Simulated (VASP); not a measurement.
# FeNi (Tetrataenite) (P4/mmm) in VASP: a series of runs

Runs on FeNi (Tetrataenite). Level: PBE. Tasks: single point.

Program: VASP 6.6.1. These are calculated values, not measurements. Logs are shortened: lines on timing, memory, paths and dates and some standing lists are left out, and cuts for length are marked.

### 1 The structure

It takes space group P4/mmm (No. 123, tetragonal). The conventional cell has a = 2.533 Å, b = 2.533 Å, c = 3.582 Å, α = 90.00°, β = 90.00°, γ = 90.00°. Ni (site symmetry 4/mmm) has 8 Fe at 2.53 Å and 4 Ni at 2.53 Å as nearest neighbours. Fe (site symmetry 4/mmm) has 8 Ni at 2.53 Å and 4 Fe at 2.53 Å as nearest neighbours.

### 2 Single point, PBE, collinear spin, ferromagnetic start

File INCAR:

```
SYSTEM = FeNi
PREC = Accurate
ENCUT = 400
EDIFF = 1E-6
ISMEAR = 0
SIGMA = 0.15
LREAL = .False.
LASPH = .True.
NELM = 100
ALGO = Normal
ISIF = 2
LWAVE = .False.
LCHARG = .False.
ISPIN = 2
MAGMOM = 1 3
LORBIT = 11
LMAXMIX = 4
GGA = PE
NBANDS = 20
ADDGRID = .False.
```

File KPOINTS:

```
Automatic mesh
0
Gamma
  16 16 11
  0 0 0
```

File POSCAR:

```
FeNi
1.0
    2.5330000000      0.0000000000      0.0000000000
    0.0000000000      2.5330000000      0.0000000000
    0.0000000000      0.0000000000      3.5820000000
Ni Fe
1 1
Direct
    0.5339710000      0.5117440000      0.5320560000
   -0.0338950000     -0.0032900000      0.0206200000
```

Potentials or basis: VASP PAW PBE potentials, release 64 (Ni, Fe).

Started as:

```sh
$ cat potpaw_PBE.64/Ni/POTCAR potpaw_PBE.64/Fe/POTCAR > POTCAR
$ mpirun -np 1 vasp_std > vasp.out
```

OUTCAR:

```text
SYSTEM = FeNi
   PREC = Accurate
   ENCUT = 400
   EDIFF = 1E-6
   ISMEAR = 0
   LREAL = .False.
   LASPH = .True.
   NELM = 100
   ISIF = 2
   ISPIN = 2
   LORBIT = 11
   GGA = PE

 Found   1410 irreducible k-points:

 Following reciprocal coordinates:
            Coordinates               Weight
  0.000000  0.000000  0.000000      1.000000
  0.062500  0.000000  0.000000      2.000000
  0.000000  0.062500  0.000000      2.000000
  0.125000  0.000000  0.000000      2.000000
  0.000000  0.125000  0.000000      2.000000
  0.187500  0.000000  0.000000      2.000000
   k-points           NKPTS =   1410   k-points in BZ     NKDIM =   1410   number of bands    NBANDS=     20
   number of dos      NEDOS =    301   number of ions     NIONS =      2
   total plane-waves  NPLWV =   7776
   dimension x,y,z NGX =    18 NGY =   18 NGZ =   24
   dimension x,y,z NGXF=    36 NGYF=   36 NGZF=   48
   ions per type =               1   1
   NGX,Y,Z   is equivalent  to a cutoff of  11.81, 11.81, 11.14 a.u.
   NGXF,Y,Z  is equivalent  to a cutoff of  23.63, 23.63, 22.28 a.u.
 SYSTEM =  FeNi
   PREC   = accura    normal or accurate (medium, high low for compatibility)
   ISTART =      0    job   : 0-new  1-cont  2-samecut
   ICHARG =      2    charge: 1-file 2-atom 10-const
   ISPIN  =      2    spin polarized calculation?
   LNONCOLLINEAR =      F non collinear calculations
   LSORBIT =      F    spin-orbit coupling
   LASPH  =      T    aspherical Exc in radial PAW
   ENCUT  =  400.0 eV  29.40 Ry    5.42 a.u.   4.13  4.13  5.84*2*pi/ulx,y,z
   NELM   =    100;   NELMIN=  2; NELMDL= -5     # of ELM steps
   EDIFF  = 0.1E-05   stopping-criterion for ELM
[... 12 lines left out ...]
   EMIN   =  10.00;   EMAX   =-10.00  energy-range for DOS
   EFERMI =   0.00;   METHOD = LEGACY
   ISMEAR =     0;   SIGMA  =   0.15  broadening in eV -4-tet -1-fermi 0-gaus
   EFERMI_NEDOS =   21; number of points for ismear=-14 and -15
   IALGO  =     38    algorithm
[... 12 lines left out ...]
   LRPA    =     F    only Hartree local field effects (RPA)
 spin polarized calculation
 Gauss-broadening in eV      SIGMA  =   0.15
  energy-cutoff  :      400.00
  volume of cell :       22.98
 maximum number of plane-waves:       444
 NGX is ok and might be reduce to    18
   NGX =  9   NGY =  9   NGZ = 11

 number of electron      18.0000000 magnetization       3.2795709

 Free energy of the ion-electron system (eV)
  ---------------------------------------------------
  ext. energy  EPLUGINS =         0.00000000
  ---------------------------------------------------
  free energy    TOTEN  =       -13.77787656 eV

  energy without entropy =      -13.76279646  energy(sigma->0) =      -13.77033651

 E-fermi :   7.3617     XC(G=0): -12.9821

 val. band max:        7.3614532400   @ k =  -0.1875   0.1250  -0.4545
 cond. band min:       7.3618300903   @ k =   0.4375  -0.2500  -0.1818
 fundamental gap:      0.0003768503
 Fermi energy:         7.3616878704

 spin component 1

 k-point     1 :       0.0000    0.0000    0.0000
  band No.  band energies     occupation
      1      -1.3449      1.00000
      2       2.3752      1.00000
      3       3.0497      1.00000
      4       4.7607      1.00000
      5       4.7856      1.00000
      6       4.8952      1.00000
[... 12 lines left out ...]
     19      33.9231      0.00000
     20      33.9711      0.00000

 k-point     2 :       0.0625    0.0000    0.0000
  band No.  band energies     occupation
      1      -1.2455      1.00000
      2       2.4251      1.00000
      3       3.0875      1.00000
      4       4.7781      1.00000
      5       4.8091      1.00000
      6       4.8747      1.00000
[... 12 lines left out ...]
     19      33.0627      0.00000
     20      33.2175      0.00000

 k-point     3 :       0.0000    0.0625    0.0000
  band No.  band energies     occupation
      1      -1.2452      1.00000
      2       2.4289      1.00000
      3       3.0841      1.00000
      4       4.7294      1.00000
      5       4.8099      1.00000
      6       4.9115      1.00000
[... 12 lines left out ...]
     19      32.7133      0.00000
     20      33.2901      0.00000

 k-point     4 :       0.1250    0.0000    0.0000
  band No.  band energies     occupation
      1      -0.9512      1.00000
      2       2.5667      1.00000
      3       3.1967      1.00000
      4       4.7489      1.00000
      5       4.8453      1.00000
      6       4.9194      1.00000
[... 12 lines left out ...]
     19      32.4957      0.00000
     20      32.7123      0.00000

 k-point     5 :       0.0000    0.1250    0.0000
  band No.  band energies     occupation
      1      -0.9500      1.00000
      2       2.5813      1.00000
      3       3.1837      1.00000
      4       4.6389      1.00000
      5       4.8704      1.00000
      6       4.9566      1.00000
[... 12 lines left out ...]
     19      32.1856      0.00000
     20      32.8135      0.00000

 k-point     6 :       0.1875    0.0000    0.0000
  band No.  band energies     occupation
      1      -0.4746      1.00000
      2       2.7784      1.00000
      3       3.3628      1.00000
      4       4.6118      1.00000
      5       4.9351      1.00000
      6       5.0142      1.00000
[... 12 lines left out ...]
     19      32.8288      0.00000
     20      34.9035      0.00000

 [... further k-points ...]

 Fermi energy:         7.3616878704

 spin component 2

 k-point     1 :       0.0000    0.0000    0.0000
  band No.  band energies     occupation
      1      -1.2637      1.00000
      2       3.5225      1.00000
      3       4.2319      1.00000
      4       5.9964      1.00000
      5       6.1033      1.00000
      6       6.4448      1.00000
[... 12 lines left out ...]
     19      34.2020      0.00000
     20      34.2097      0.00000

 k-point     2 :       0.0625    0.0000    0.0000
  band No.  band energies     occupation
      1      -1.1640      1.00000
      2       3.5766      1.00000
      3       4.2655      1.00000
      4       6.0099      1.00000
      5       6.0611      1.00000
      6       6.4809      1.00000
[... 12 lines left out ...]
     19      33.2978      0.00000
     20      33.5266      0.00000

 k-point     3 :       0.0000    0.0625    0.0000
  band No.  band energies     occupation
      1      -1.1638      1.00000
      2       3.5796      1.00000
      3       4.2631      1.00000
      4       5.9529      1.00000
      5       6.1162      1.00000
      6       6.4710      1.00000
[... 12 lines left out ...]
     19      32.9535      0.00000
     20      33.6023      0.00000

 k-point     4 :       0.1250    0.0000    0.0000
  band No.  band energies     occupation
      1      -0.8684      1.00000
      2       3.7309      1.00000
      3       4.3603      1.00000
      4       5.9202      1.00000
      5       6.0679      1.00000
      6       6.5771      1.00000
[... 12 lines left out ...]
     19      32.7636      0.00000
     20      33.0065      0.00000

 k-point     5 :       0.0000    0.1250    0.0000
  band No.  band energies     occupation
      1      -0.8674      1.00000
      2       3.7427      1.00000
      3       4.3510      1.00000
      4       5.8277      1.00000
      5       6.1532      1.00000
      6       6.5258      1.00000
[... 12 lines left out ...]
     19      32.5905      0.00000
     20      33.0285      0.00000

 k-point     6 :       0.1875    0.0000    0.0000
  band No.  band energies     occupation
      1      -0.3873      1.00000
      2       3.9642      1.00000
      3       4.4973      1.00000
      4       5.7237      1.00000
      5       6.1431      1.00000
      6       6.6530      1.00000
[... 12 lines left out ...]
     19      32.9107      0.00000
     20      35.2321      0.00000

 [... further k-points ...]
[... 5 lines left out ...]
  --------------------------------------------------------------------------------------
  -------------------------------------------------------------------------------------
  Total       -0.4282055     -0.3414646      0.0143975      0.0297213      0.0333023      0.1416977
  in kB      -29.8515514    -23.8045694      1.0036941      2.0719646      2.3216058      9.8781893
  external PRESSURE =     -17.5508089 kB  Pullay stress =       0.0000000 kB

 VOLUME and BASIS-vectors are now :
 -----------------------------------------------------------------------------
  energy-cutoff  :      400.00
  volume of cell :       22.98
      direct lattice vectors                 reciprocal lattice vectors
     2.533000000  0.000000000  0.000000000     0.394788788  0.000000000  0.000000000
     0.000000000  2.533000000  0.000000000     0.000000000  0.394788788  0.000000000
     0.000000000  0.000000000  3.582000000     0.000000000  0.000000000  0.279173646

 POSITION                                       TOTAL-FORCE (eV/Angst)
 -----------------------------------------------------------------------------------
      1.35255      1.29625      1.90582        -0.698598     -0.160254     -0.357660
      2.44714      2.52467      0.07386         0.698598      0.160254      0.357660
 -----------------------------------------------------------------------------------
    total drift:                                0.000575      0.000371     -0.000029

  FREE ENERGIE OF THE ION-ELECTRON SYSTEM (eV)
  ---------------------------------------------------
  free  energy   TOTEN  =       -13.7778765564 eV

  energy  without entropy=      -13.7627964573  energy(sigma->0) =      -13.77033651

 total charge

# of ion       s       p       d       tot
------------------------------------------
    1        0.511   0.515   8.307   9.333
    2        0.469   0.490   6.180   7.139
--------------------------------------------------
tot          0.980   1.005  14.487  16.473

 magnetization (x)

# of ion       s       p       d       tot
------------------------------------------
    1       -0.028  -0.064   0.727   0.634
    2        0.000  -0.023   2.681   2.658
--------------------------------------------------
tot         -0.028  -0.087   3.407   3.292
```

Run time: 6.3 min. Hardware: 1 thread of Intel Xeon 6975P-C (Granite Rapids), shared host; peak memory 0.75 GiB.

These settings aren't checked as converged: the numbers below hold their error.

What came out:

* Free energy: -13.7779 eV
* Pressure: -1.8 GPa
* Largest force: 0.801 eV/Å
* Band gap on the k mesh: none (metal or under the smearing width)
* Net moment: 3.28 μB per cell
* Site moments: Ni +0.63; Fe +2.66 μB
* Valence electrons inside the program's atomic spheres: Ni 9.33; Fe 7.14

### 3 Single point, PBE, collinear spin, ferromagnetic start

Changes to INCAR since step 2:

```diff
@@ -2,3 +2,3 @@
 PREC = Accurate
-ENCUT = 400
+ENCUT = 460
 EDIFF = 1E-6
```

KPOINTS is that of step 2.

File POSCAR:

```
FeNi
1.0
    2.5330000000      0.0000000000      0.0000000000
    0.0000000000      2.5330000000      0.0000000000
    0.0000000000      0.0000000000      3.5820000000
Ni Fe
1 1
Direct
    0.5000000000      0.5000000000      0.5000000000
    0.0000000000      0.0000000000      0.0000000000
```

Potentials or basis: VASP PAW PBE potentials, release 64 (Ni, Fe).

Started as:

```sh
$ cat potpaw_PBE.64/Ni/POTCAR potpaw_PBE.64/Fe/POTCAR > POTCAR
$ mpirun -np 1 vasp_std > vasp.out
```

Run time: 82 s. Hardware: 1 thread of Intel Xeon 6975P-C (Granite Rapids), shared host; peak memory 0.26 GiB.

The run converged, but some of its settings lie outside the range that counts as converged, so its numbers aren't taken as properties of the crystal.

Results:

```
Free energy                                           : -13.8462 eV
Pressure                                              : -2.9 GPa
Band gap on the k mesh                                : none (metal or under the smearing width)
Net moment                                            : 3.28 μB per cell
Site moments                                          : Ni +0.63; Fe +2.67 μB
Valence electrons inside the program's atomic spheres : Ni 9.32; Fe 7.13
```

### 4 Single point, PBE, collinear spin, ferromagnetic start

INCAR is that of step 3.

KPOINTS is that of step 3.

File POSCAR:

```
FeNi
1.0
    2.5330000000      0.0000000000      0.0000000000
    0.0000000000      2.5330000000      0.0000000000
    0.0000000000      0.0000000000      3.5820000000
Ni Fe
1 1
Direct
    0.5339710000      0.5117440000      0.5320560000
   -0.0338950000     -0.0032900000      0.0206200000
```

Potentials or basis: VASP PAW PBE potentials, release 64 (Ni, Fe).

Started as:

```sh
$ cat potpaw_PBE.64/Ni/POTCAR potpaw_PBE.64/Fe/POTCAR > POTCAR
$ mpirun -np 1 vasp_std > vasp.out
```

OUTCAR:

```text
SYSTEM = FeNi
   PREC = Accurate
   ENCUT = 460
   EDIFF = 1E-6
   ISMEAR = 0
   LREAL = .False.
   LASPH = .True.
   NELM = 100
   ISIF = 2
   ISPIN = 2
   LORBIT = 11
   GGA = PE

 Found   1410 irreducible k-points:

 Following reciprocal coordinates:
            Coordinates               Weight
  0.000000  0.000000  0.000000      1.000000
  0.062500  0.000000  0.000000      2.000000
  0.000000  0.062500  0.000000      2.000000
  0.125000  0.000000  0.000000      2.000000
  0.000000  0.125000  0.000000      2.000000
  0.187500  0.000000  0.000000      2.000000
   k-points           NKPTS =   1410   k-points in BZ     NKDIM =   1410   number of bands    NBANDS=     20
[... 371 lines left out ...]
 -----------------------------------------------------------------------------
  energy-cutoff  :      460.00
  volume of cell :       22.98
      direct lattice vectors                 reciprocal lattice vectors
     2.533000000  0.000000000  0.000000000     0.394788788  0.000000000  0.000000000
     0.000000000  2.533000000  0.000000000     0.000000000  0.394788788  0.000000000
     0.000000000  0.000000000  3.582000000     0.000000000  0.000000000  0.279173646

 POSITION                                       TOTAL-FORCE (eV/Angst)
 -----------------------------------------------------------------------------------
      1.35255      1.29625      1.90582        -0.699874     -0.160653     -0.358083
      2.44714      2.52467      0.07386         0.699874      0.160653      0.358083
 -----------------------------------------------------------------------------------
    total drift:                                0.000512      0.000413      0.000596

  FREE ENERGIE OF THE ION-ELECTRON SYSTEM (eV)
  ---------------------------------------------------
  free  energy   TOTEN  =       -13.7763636348 eV

  energy  without entropy=      -13.7612796117  energy(sigma->0) =      -13.76882162

 total charge

# of ion       s       p       d       tot
------------------------------------------
    1        0.511   0.515   8.310   9.336
    2        0.469   0.490   6.182   7.141
--------------------------------------------------
tot          0.980   1.005  14.492  16.476

 magnetization (x)

# of ion       s       p       d       tot
------------------------------------------
    1       -0.028  -0.064   0.726   0.634
    2        0.000  -0.023   2.681   2.658
--------------------------------------------------
tot         -0.028  -0.087   3.407   3.292
```

It took 6.8 min on 1 thread of Intel Xeon 6975P-C (Granite Rapids), shared host; peak memory 0.87 GiB.

The run converged, but some of its settings lie outside the range that counts as converged, so its numbers aren't taken as properties of the crystal.

What came out:

- Free energy: -13.7764 eV
- Pressure: -1.3 GPa
- Largest force: 0.802 eV/Å
- Band gap on the k mesh: none (metal or under the smearing width)
- Net moment: 3.28 μB per cell
- Site moments: Ni +0.63; Fe +2.66 μB
- Valence electrons inside the program's atomic spheres: Ni 9.34; Fe 7.14

### 5 The reference run

An earlier run on the cell as given: functional PBE; potentials or basis VASP PAW PBE potentials, release 64 (Ni, Fe); cutoff 520 eV; k mesh 10 × 10 × 8; occupations fermi-dirac, width 0.05 eV; collinear spin, ferromagnetic start; starting moments [1.0, 3.0] μB.

* Pressure: -2.6 GPa
* Band gap on the k mesh: none (metal or under the smearing width)
* Net moment: 3.31 μB per cell
* Site moments: Ni +0.64; Fe +2.69 μB
* Valence electrons inside the program's atomic spheres: Ni 9.32; Fe 7.12
